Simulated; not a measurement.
Density of states of a TaAs2 cell (a random packing after short dynamics, relaxed), per eV and atom, broadened by Gaussian smearing of width 0.1 eV and averaged over bins of 0.4 eV, from 8 eV under the Fermi level at most up to where the solved bands end.

Computed with DFT PBE, scalar-relativistic, plane waves, PAW.

Settings: cutoff 420 eV, Γ-centred mesh 5×5×5 on the computed 18-atom cell, Gaussian smearing of 0.10 eV; no spin polarisation.

```xyz
18
Lattice="7.7250 0.4379 0.2318 0.4423 6.7693 -0.0614 0.1899 -0.0543 6.9501" Properties=species:S:1:pos:R:3 pbc="T T T"
Ta    3.0705    2.8846    6.4764
Ta    5.7053    4.0976    0.3385
Ta    5.1095    4.2134    4.2832
Ta    2.5205    0.6172    1.9021
Ta    7.2809    7.0927    0.6231
Ta    4.6410    6.5247    6.3752
As    7.1893    3.3736    2.8393
As    1.7341    4.1229    4.5305
As    5.6772    1.8937    5.5972
As    4.7312    1.8096    1.2293
As    3.3090    2.4384    3.6794
As    6.9971    5.5827    5.3853
As    1.5778    0.8018    6.4011
As    3.2337    4.9281    1.1080
As    5.3990    6.0290    2.2951
As    3.1374    6.1125    4.2398
As    7.7317    0.9801    3.1044
As    0.5172    4.0599    0.5457
```

```tsv
E − E_F (eV)	total	As 4p	Ta 5d	As 4s	Ta 6s
-6.35	0.173	0.110	0.025	0.008	0.026
-5.95	0.384	0.244	0.060	0.020	0.051
-5.55	0.344	0.233	0.058	0.017	0.029
-5.15	0.527	0.367	0.100	0.021	0.030
-4.75	0.540	0.374	0.113	0.021	0.024
-4.35	0.575	0.389	0.134	0.023	0.019
-3.95	0.590	0.384	0.154	0.024	0.017
-3.55	0.646	0.410	0.181	0.027	0.016
-3.15	0.687	0.426	0.206	0.028	0.013
-2.75	0.663	0.385	0.226	0.028	0.011
-2.35	0.668	0.372	0.243	0.027	0.010
-1.95	0.720	0.378	0.287	0.026	0.012
-1.55	0.730	0.346	0.330	0.025	0.010
-1.15	0.693	0.298	0.341	0.024	0.010
-0.75	0.548	0.229	0.272	0.021	0.009
-0.35	0.532	0.211	0.276	0.019	0.009
0.05	0.438	0.150	0.248	0.016	0.008
0.45	0.533	0.163	0.317	0.021	0.011
0.85	0.598	0.186	0.345	0.030	0.011
```

The columns after the total are the largest Löwdin projections on the valence shells of the potentials, so they needn't add up, and the weight of a shell that a potential lacks goes to other orbitals. The cell has no gap on the mesh.

Spin-orbit coupling is left out, which matters for the bands of heavy elements.

Cost: 2 runs of about 29 core-minutes in all (earlier runs that led there not counted), on Intel Xeon Processor @ 2.50GHz (Skylake/Cascade Lake) (shared hosts).